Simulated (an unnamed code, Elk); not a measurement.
# Changing the Hamiltonian for KF

```yaml
crystal:
  lattice:
    - [0.00000, 2.67350, 2.67350]
    - [2.67350, 0.00000, 2.67350]
    - [2.67350, 2.67350, 0.00000]
  atoms:
    - { symbol: K, position: [0.00000, 0.00000, 0.00000] }
    - { symbol: F, position: [0.50000, 0.50000, 0.50000] }
```

Atoms are numbered in the order listed.

The cell is COD entry 9008652, as deposited and not checked against the literature; nothing was relaxed.

The calculation used DFT, PBE, all-electron APW+lo, Dirac cores, scalar-relativistic bands (Elk 11.2.3 with local patches).

Sampling and basis: a Γ-centred 9×9×9 k mesh, Fermi–Dirac smearing of 0.0136 eV, R·Kmax = 8 on the mean sphere radius, lmax = 10, no spin polarisation; local orbitals for empty d or f shells were added to the species files; the unnamed code's LAPW agrees with Elk's plain run of this crystal within 0.15 eV in the gap (where the two part, Elk's levels and gaps are left out).

Sphere radii are held at K 2.40, F 2.00 bohr in all runs.

```csv
run,gap on the k mesh (eV),sphere charge K1 (e),sphere charge F2 (e)
base (PBE),6.17,17.619,9.006
spin-orbit coupling on,6.15,17.619,9.006
TB-mBJ exchange potential,?,?,?
```

Task: Give the missing entry: row "TB-mBJ exchange potential", column "sphere charge K1 (e)".

Result: 17.716.

Task: Fill in "gap on the k mesh (eV)" for the row "TB-mBJ exchange potential".

Result: 10.24.

Task: What belongs in the row "TB-mBJ exchange potential", column "sphere charge F2 (e)"?

Result: 9.246.

TB-mBJ is a potential without an energy functional, made for band gaps.

Wall time of the runs with 2 atoms in the input: unnamed code, 9.8 s on one thread of Arm Neoverse V1. The hosts were shared, and the unnamed code was a development build.
